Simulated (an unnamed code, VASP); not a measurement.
## Cross-check of Ga36N37 (start site: N_i (6-fold void)) between VASP and the unnamed code

Wanted: the spread between two codes on one cell, functional and k mesh. The cell is taken from a series of runs on this material, whose earlier steps may have relaxed, scaled, displaced or heated it; both programs get it as it stands.

Calculated with the unnamed code; plane waves, with VASP 6.6.1 beside it; r2SCAN.

### 1. The structure

The cell holds 73 atoms: 36 Ga and 37 N. Its edges and angles: a = 9.550 Å, b = 9.550 Å, c = 10.368 Å, α = 90.0°, β = 90.0°, γ = 120.0°. It derives from GaN (GaN (P6_3mc)). Nearest the centre at fractional (0.667, 0.667, 0.094): N73 at 0.25 Å, Ga32 at 1.99 Å, Ga20 at 1.99 Å, Ga36 at 1.99 Å, N54 at 2.27 Å, N70 at 2.28 Å, N66 at 2.28 Å, Ga17 at 2.39 Å. The cell carries charge −3.

Structure file:

```cif
data_structure
_symmetry_space_group_name_H-M 'P 1'
_symmetry_Int_Tables_number 1
_cell_length_a 9.5498
_cell_length_b 9.5498
_cell_length_c 10.3677
_cell_angle_alpha 90.000
_cell_angle_beta 90.000
_cell_angle_gamma 120.000
_cell_volume 818.84
loop_
_atom_site_label
_atom_site_type_symbol
_atom_site_fract_x
_atom_site_fract_y
_atom_site_fract_z
_atom_site_occupancy
Ga1 Ga 0.22200 0.11237 0.24716 1
Ga2 Ga 0.11133 0.22268 0.50475 1
Ga3 Ga 0.22298 0.11124 0.74986 1
Ga4 Ga 0.11067 0.22341 0.00062 1
Ga5 Ga 0.21472 0.44144 0.25669 1
Ga6 Ga 0.11157 0.55720 0.50496 1
Ga7 Ga 0.22513 0.44661 0.75344 1
Ga8 Ga 0.11097 0.55587 0.00067 1
Ga9 Ga 0.22150 0.77789 0.24740 1
Ga10 Ga 0.11165 0.89030 0.49602 1
Ga11 Ga 0.22280 0.78016 0.75012 1
Ga12 Ga 0.11169 0.89033 0.99728 1
Ga13 Ga 0.55637 0.11267 0.24736 1
Ga14 Ga 0.44403 0.22258 0.49610 1
Ga15 Ga 0.55407 0.11141 0.75024 1
Ga16 Ga 0.44403 0.22277 0.99723 1
Ga17 Ga 0.55858 0.45040 0.24604 1
Ga18 Ga 0.44357 0.55603 0.49661 1
Ga19 Ga 0.55462 0.44279 0.74285 1
Ga20 Ga 0.45508 0.56272 0.00241 1
Ga21 Ga 0.55693 0.77698 0.24761 1
Ga22 Ga 0.44366 0.89067 0.49646 1
Ga23 Ga 0.55385 0.78010 0.74293 1
Ga24 Ga 0.44330 0.89083 0.99722 1
Ga25 Ga 0.89252 0.11916 0.25646 1
Ga26 Ga 0.77691 0.22255 0.50501 1
Ga27 Ga 0.88752 0.10905 0.75345 1
Ga28 Ga 0.77843 0.22327 0.00064 1
Ga29 Ga 0.89344 0.44093 0.25692 1
Ga30 Ga 0.77819 0.55589 0.49628 1
Ga31 Ga 0.88770 0.44649 0.75338 1
Ga32 Ga 0.77329 0.56137 0.00317 1
Ga33 Ga 0.88410 0.77585 0.24628 1
Ga34 Ga 0.77797 0.89056 0.49666 1
Ga35 Ga 0.89145 0.77962 0.74279 1
Ga36 Ga 0.77140 0.87866 0.00231 1
N37 N 0.22159 0.11279 0.43579 1
N38 N 0.11057 0.22359 0.18947 1
N39 N 0.22221 0.11209 0.93778 1
N40 N 0.11117 0.22291 0.69212 1
N41 N 0.21798 0.44311 0.44460 1
N42 N 0.11109 0.55554 0.18936 1
N43 N 0.22495 0.44670 0.94096 1
N44 N 0.11141 0.55686 0.69220 1
N45 N 0.22127 0.77716 0.43609 1
N46 N 0.10996 0.88936 0.18657 1
N47 N 0.22157 0.77858 0.93803 1
N48 N 0.11455 0.89167 0.68254 1
N49 N 0.55721 0.11300 0.43598 1
N50 N 0.44513 0.22442 0.18649 1
N51 N 0.55575 0.11262 0.93816 1
N52 N 0.44270 0.21965 0.68275 1
N53 N 0.55535 0.44487 0.43746 1
N54 N 0.42841 0.54891 0.20338 1
N55 N 0.54840 0.43017 0.92341 1
N56 N 0.44377 0.55614 0.68420 1
N57 N 0.55482 0.77925 0.43841 1
N58 N 0.44445 0.88980 0.18665 1
N59 N 0.54674 0.78729 0.92340 1
N60 N 0.44240 0.89195 0.68284 1
N61 N 0.89092 0.11613 0.44438 1
N62 N 0.77870 0.22326 0.18926 1
N63 N 0.88728 0.10899 0.94099 1
N64 N 0.77730 0.22278 0.69233 1
N65 N 0.89118 0.44290 0.44474 1
N66 N 0.78698 0.54766 0.20309 1
N67 N 0.88796 0.44624 0.94095 1
N68 N 0.77841 0.55591 0.68380 1
N69 N 0.88934 0.77892 0.43758 1
N70 N 0.78504 0.90531 0.20303 1
N71 N 0.90447 0.78616 0.92331 1
N72 N 0.77797 0.89044 0.68428 1
N73 N 0.66657 0.66703 0.06968 1
```

### 2. The unnamed code: single point, r2SCAN

The unnamed code runs on its PAW soft_1 files.

With cell and atoms fixed, the geometry can't cause a difference; cores, projectors, grids and the points listed under the comparison can.

input.yaml

```yaml
crystal:
  checkpoint: "../qm3_M2.relax.run"
  host: checkpoint
total_charge: -3
basis:
  ecutwfc: 500
  xc_grid: 2
hamiltonian:
  xc: r2scan
  pseudopotentials: { kind: paw, paw: { folder: soft_1 } }
kpoints:
  mp_grid: { grid: [2, 2, 2], shift: [0.5, 0.5, 0.5] }
magnetization:
  spin_polarized: true
  initial_magnetization: 2
  spin_locking: { lock_magnetization: hard }
scf:
  occupations: { method: fixed }
  max_iter: 100
output:
  forces: true
  charged_corrections:
    epsilon: [5.83, 5.83, 6.02]
    static_epsilon: [10.1, 10.1, 11.19]
    defect_position: [0.666667, 0.666667, 0.09375]
  eigenvalues: true
  eigenstates: { localisation: true }
  efg: {}
checkpoint:
  read: "../qm3_M2.relax.run"
  write: "../qm3_M2.semi.run"
  compress: false
  write_wavefunctions: false
  write_every: 100000
```

Started as:

```bash
dft run input.yaml --threads 32 --pin off --max-ram 84787MiB --backend cuda --events-out ev --progress --plain --runs-dir out --max-vram 78GiB
```

Numbers of over 12 decimals in the logs are rounded to 6 here.

The program printed:

```text
Warning: This run holds its total moment fixed (magnetization.spin_locking.lock_magnetization: hard) and mixes its density by anderson or broyden (scf.mixing.algorithm, typed or taken by auto). Slabs with a fixed moment have converged under broyden above another state at the same moment, at the default mixing steps and at smaller ones, and under scf.lower_state_search: standard, light or off a state that such a mixer
crystal.checkpoint: the structure is that of <dir>, a `relax` run, at its step 9: its result, under r2scan at a charge of -3 e; 73 atoms read, 0 with a starting moment; crystal.structure_sha256 for this input is
Engine: dft, aarch64-unknown-linux-gnu
Pseudopotentials: kind: paw
Pseudopotential: Ga, paw, valence charge 13, recommended cutoff 500 eV (meta_gga), soft_1/Ga.paw
Pseudopotential: N, paw, valence charge 5, recommended cutoff 500 eV (meta_gga), soft_1/N.paw
Functional definition: r2SCAN
  parameter k0 = 0.174
  parameter k1 = 0.065
  parameter a1 = 4.9479
  exchange = r2scan_x(k0 = k0, k1 = k1, a1 = a1)
  correlation = r2scan_c
device memory: the entry about to start is reckoned to put 25.3 GiB on a device that reports 176.5 GiB free (of which the cap on the GPU budget leaves the run 78.0 GiB)
GPU FFT provider: cuFFT
GPU libraries: cuBLAS 13.8.1, cuFFT 12.4.0, cuSOLVER 12.3.2
GPU matrix products: emulated (plane waves: as basis.precision tells), large ones in fixed point in workspaces of 1.00 GiB
Crystal: 73 atoms, lattice volume = 818.845 Å³
Basis set: ecut = 500 eV, 20899 PW (Γ), exchange–correlation on 144×144×160 points (8 copies of the dense FFT grid, shifted against one another)
Bands: 402, of which v1, the nominal top of the filled ones, is band 328 counted from 1 (327 counted from 0)
Symmetry: 1 space group operations
Space group: P1 (ITA 1), of the structure as read, at distance tolerance 9.4e-5 Å
Magnetic group: BNS 1.1 (UNI 1), of the structure as read, at distance tolerance 9.4e-5 Å
k-points: 4 of 8 (time reversal used)
Non-local potential: Ga, projectors of the file, l = 0: 2, l = 1: 2, l = 2: 3, l = 3: 1
Non-local potential: N, projectors of the file, l = 0: 2, l = 1: 2, l = 2: 1
PAW form: soft (Blöchl's): semilocal exchange-correlation on the pseudo side does not see the compensation charge
PAW frozen core: Ga, regenerated for the run's functional (the file was generated under x = pbe(κ = 0.804, μ = 0.219515), c = pbe(β = 0.066725))
PAW frozen core: N, regenerated for the run's functional (the file was generated under x = pbe(κ = 0.804, μ = 0.219515), c = pbe(β = 0.066725))
PAW one-centre angular grid: Ga, 590 points (default); XC on 160 Gauss nodes
PAW one-centre angular grid: N, 302 points (default); XC on 160 Gauss nodes
Initial density: read from a saved state, or passed on in memory by an earlier SCF of this step, an earlier step, the calling program or the single point that the run made first
Stability of the state it starts from, as read at its close in the collinear treatment: not read, because the mixer in use, unlike msr1, does not test its closes by its own steps (another_mixer); its run was given moments
Starting moments: Σ|m| = 2 μB on 73 of 73 sites; this step starts from the density that it was given
Initial wavefunctions: pseudopotential atomic-orbital guess — the wavefunctions supplied were not used: k-point sampling differs
GPU buffer pool allocated for 414720 grid points (all kernels)
GPU transforms: local potential: pruned to the plane-wave sphere, on 72×72×75; band sums: pruned to the plane-wave sphere, on 72×72×80
Functional: x = r2scan, c = r2scan; τ floored in thin density (d = 2e-4 eV/Å³)
iter 1 solved again at ethr=3.91e-6 eV; its pass at ethr=3.10e-3 eV (dr2=2.57e-2 eV) is discarded
SCF iter   1: F=—  HF=-150691.614147 eV  |Δ(HF+E_count)|=         —  Δρ=1.40e-3 (↑1.05e-3 ↓1.40e-3)  dr2=2.68e-2  dr2_τ=5.22e-4  dr2_m=1.80e-3  M=2.000 μB ∫|m|=2.183 μB  Hψ=15701
preconditioner: auto → Resta (q_TF=auto, 2.629 Å⁻¹)  ε∞=4.6  [insulator: Δε(μ)=0.688 eV  Ē_g=17.544 eV  n_scr=236 (ndim 8)  ℏωp=33.2 eV  f_vac=0.006  ε∞_Penn≈4.6]
spin=Collinear: Resta preconditioning applied to the charge; magnetization (m = ρ↑ − ρ↓) channel mixes plain (no charge-response kernel on spin).
SCF iter   2: F=—  HF=-150691.616537 eV  |Δ(HF+E_count)|=   2.39e-3  Δρ=8.69e-4 (↑7.41e-4 ↓8.69e-4)  dr2=1.04e-2  dr2_τ=7.90e-5  dr2_m=1.66e-4  M=2.000 μB ∫|m|=2.180 μB  Hψ=5278  κ⁻¹=1.0e0(r=1)
SCF iter   3: F=—  HF=-150691.619047 eV  |Δ(HF+E_count)|=   2.51e-3  Δρ=4.84e-4 (↑4.57e-4 ↓4.84e-4)  dr2=3.00e-3  dr2_τ=1.76e-5  dr2_m=1.63e-5  M=2.000 μB ∫|m|=2.179 μB  Hψ=5271  κ⁻¹=7.9e-2(r=2)
SCF iter   4: F=—  HF=-150691.621677 eV  |Δ(HF+E_count)|=   2.63e-3  Δρ=2.36e-4 (↑2.36e-4 ↓2.31e-4)  dr2=8.45e-4  dr2_τ=5.07e-6  dr2_m=1.39e-6  M=2.000 μB ∫|m|=2.178 μB  Hψ=5154  κ⁻¹=2.1e-2(r=3)
SCF iter   5: F=—  HF=-150691.616318 eV  |Δ(HF+E_count)|=   5.36e-3  Δρ=5.71e-5 (↑5.71e-5 ↓5.04e-5)  dr2=6.13e-5  dr2_τ=4.52e-7  dr2_m=2.28e-6  M=2.000 μB ∫|m|=2.178 μB  Hψ=5174  κ⁻¹=2.8e-3(r=4)
SCF iter   6: F=—  HF=-150691.618832 eV  |Δ(HF+E_count)|=   2.51e-3  Δρ=3.53e-5 (↑3.19e-5 ↓3.53e-5)  dr2=1.86e-5  dr2_τ=1.69e-7  dr2_m=3.48e-7  M=2.000 μB ∫|m|=2.178 μB  Hψ=5282  κ⁻¹=8.8e-4(r=5)
SCF iter   7: F=—  HF=-150691.618840 eV  |Δ(HF+E_count)|=   7.34e-6  Δρ=2.05e-5 (↑2.00e-5 ↓2.05e-5)  dr2=6.50e-6  dr2_τ=6.27e-8  dr2_m=5.45e-8  M=2.000 μB ∫|m|=2.178 μB  Hψ=5144  κ⁻¹=2.0e-4(r=6)
SCF iter   8: F=—  HF=-150691.618844 eV  |Δ(HF+E_count)|=   3.94e-6  Δρ=8.74e-6 (↑8.74e-6 ↓8.54e-6)  dr2=1.24e-6  dr2_τ=1.16e-8  dr2_m=1.87e-8  M=2.000 μB ∫|m|=2.178 μB  Hψ=5160  κ⁻¹=5.3e-5(r=7)
SCF iter   9: F=—  HF=-150691.618844 eV  |Δ(HF+E_count)|=   6.79e-7  Δρ=3.53e-6 (↑3.22e-6 ↓3.53e-6)  dr2=1.78e-7  dr2_τ=1.09e-9  dr2_m=2.54e-9  M=2.000 μB ∫|m|=2.178 μB  Hψ=5294  κ⁻¹=5.7e-6(r=8)
SCF iter  10: F=-150691.618844 eV  HF=-150691.618844 eV  |Δ(HF+E_count)|=   4.44e-8  Δρ=2.01e-6 (↑1.84e-6 ↓2.01e-6)  dr2=6.01e-8  dr2_τ=3.75e-10  dr2_m=1.16e-9  M=2.000 μB ∫|m|=2.178 μB  Hψ=14279
SCF 1 converged in 10 iterations: F = -150691.618844 eV  dr2 = 6.01e-8
  greatest PAW one-centre occupation: 0.996 electrons in one spin orbital (limit 2), on the Ga atom at site 61 (counted from 0), in its partial waves of l = 2
this state was not tested for a lower state beside it, because the mixer in use, unlike msr1, does not test its closes by its own steps (another_mixer; see scf.mixing.algorithm and scf.lower_state_search)
SCF converged after 10 iterations
Magnetization: 2.0000 μB (329.0000 up, 327.0000 down)
Absolute magnetization: 2.1446 μB (∫|ρ↑−ρ↓|, with the PAW one-centre terms)
Spin contamination: 0.0067 ħ² per cell (⟨S²⟩ above its minimum at these occupations)
Per-site moments (μB) at R_I (Å): [(0.00245542, 0.798677), (0.00248167, 0.794920), (0.016975, 0.801498), (0.018781, 0.797081), (0.00258582, 0.801406), (0.00256069, 0.803427), (0.017898, 0.798178), (0.016389, 0.801296), (0.00385436, 0.76384809
Free energy (F): -150691.618844 eV
Harris-Foulkes:  -150691.618844 eV  (|F-HF|=0.00e0)
Internal energy: -150691.618844 eV  (E = F + TS)
E sigma→0 (E₀):  -150691.618844 eV
Fermi energy:    12.877844 (↑ 13.407300, ↓ 11.163099) eV
--- Per-component energies (eV) ---
  E_band       = -430.070504
  E_kinetic    = 8857.449317
  E_local      = -51017.165627  (includes V_loc(G=0)·N_el)
  E_nonlocal   = -1864.617129
  E_hartree    = 32395.815224
  E_xc         = -4268.933417
  E_vxc        = -5179.937507  (∫ρ·V_xc dr)
  E_paw        = -77224.700447  (= ΣΔE_a)
  E_vpaw       = -16300.067373  (= ΣTr[D̂ρ^β])
  E_aug_tail   = 0.001015  (compensation charges beyond the density's cutoff)
  E_vtau       = 282.623314  (kinetic-family band-sum trace: ∫τ·v_τ [+ j·A + Jᵃ·Aᵃ] dr)
  E_ewald      = -57544.863530
  E_core_change = -24.604250  (= ΣΔE_core)
  E_smearing   = -0.000000  (= −TS)
  E_closure    = 0.000000  (closes the sum)
  E_deformation_potential = -54.681699  (in the stress; not in F)
  Σ components = -150691.618844   (vs F -150691.618844, Δ=0.00e0)
--- Forces (eV/Å), atoms counted from 1 ---
  atom   1  Ga    -0.01436086     0.02239777     0.01077545
  atom   2  Ga     0.00671141    -0.00362393     0.00377244
  atom   3  N     -0.00730499    -0.00053845     0.00003409
  atom   4  N     -0.00234400    -0.01036540    -0.03303314
  atom   5  Ga    -0.01176237     0.00462509     0.01345750
  atom   6  Ga     0.00975181    -0.01333299     0.00768516
  [... 67 more lines of this table ...]
  max |Σ_I F_I| component: 2.91e-3 eV/Å
--- PAW observables at the nuclei: V_zz in 10²¹ V/m², potentials from the cell's mean, atoms counted from 1 ---
  atom   1  Ga V_zz =    +1.263674   η = 0.3734   by run symmetry: allowed
            electrostatic potential = -4135.185489 V   contact ρ = 191346.702681 e/Å³   contact ρ_s (e/Å³): all electrons +0.882653, valence +0.870044
  atom   2  Ga V_zz =    -0.628973   η = 0.8936   by run symmetry: allowed
            electrostatic potential = -4135.172956 V   contact ρ = 191346.644047 e/Å³   contact ρ_s (e/Å³): all electrons +0.854684, valence +0.842476
  atom   3  N  V_zz =    +0.489443   η = 0.5849   by run symmetry: allowed
            electrostatic potential = -517.963236 V   contact ρ = 1412.768536 e/Å³   contact ρ_s (e/Å³): all electrons +0.691946, valence +0.678062
  [... 140 more lines of this table ...]
--- Charged-cell corrections in eV (Makov–Payne, q = -3.000 e, ε = [5.830, 5.830, 6.020] of the electrons, [10.100, 10.100, 11.190] with the ions) ---
  F (periodic)     = -150691.618844  (uncorrected; the corrections below are reported, never added to it)
  E_corr1          = +3.340257  (monopole, q²α_M/2ε̄L, of the cell on which ε is isotropic)
  F Makov-Payne    = n/a  (the rows are of the electrons' constant alone; dft place-levels tells what screens the charge)
  no potential alignment in this run, which stands beside a crystal: run the host's input off dft write-host-input, and read the two finished runs by dft place-levels (neither reads a slab, a wire or a sheet, whose cell leaves a vacuum)
--- Band table (eV; the first three rows and the last of 8) ---
  k-point 0 ↑: bands = ["-7.1474", "-6.9431", "-6.9281", "-6.8211", "-6.6751", "-6.6573", "-6.5226", "-6.5002", "-6.4849", "-6.4263", "-6.4155", "-6.3996", "-6.3871", "-6.3507", "-6.3416", "-6.3195", 
  k-point 1 ↑: bands = ["-7.1476", "-6.9427", "-6.9279", "-6.8213", "-6.6756", "-6.6574", "-6.5224", "-6.5006", "-6.4848", "-6.4261", "-6.4153", "-6.4003", "-6.3865", "-6.3502", "-6.3414", "-6.3198", 
  k-point 2 ↑: bands = ["-7.2761", "-6.9635", "-6.8316", "-6.6896", "-6.6643", "-6.6121", "-6.5477", "-6.5125", "-6.4812", "-6.4670", "-6.4548", "-6.4123", "-6.3712", "-6.3437", "-6.3303", "-6.3241", 
  k-point 3 ↓: bands = ["-7.2227", "-6.8873", "-6.7889", "-6.6392", "-6.6306", "-6.5470", "-6.5264", "-6.4682", "-6.4555", "-6.4194", "-6.4120", "-6.3970", "-6.3404", "-6.3270", "-6.3035", "-6.3024",
```

The job ended after 8.1 s (1 × NVIDIA GB200 (shared by up to 2 runs) with 32 threads of Arm Neoverse V2, shared host; peak memory 2.4 GiB).

The column dr2 measures how far the density is from self-consistency, as an energy; F and HF (Harris–Foulkes) agree once it is small.

[end of part 1 of 2]

[Lines on the potential files, build, host, timing and source positions are cut from VASP's logs without a mark.]

[Logs are printed without paths, hosts, clocks, repeated set-up lines and the standing remarks that a program may print on its own settings, such as how far it seeks lower states.]

[Hosts, paths, dates, database ids (printed as entryN), source tags and the programs' standing remarks are cut or masked in the printed files.]

[VASP runs that did not converge can be left out without a line of their own.]
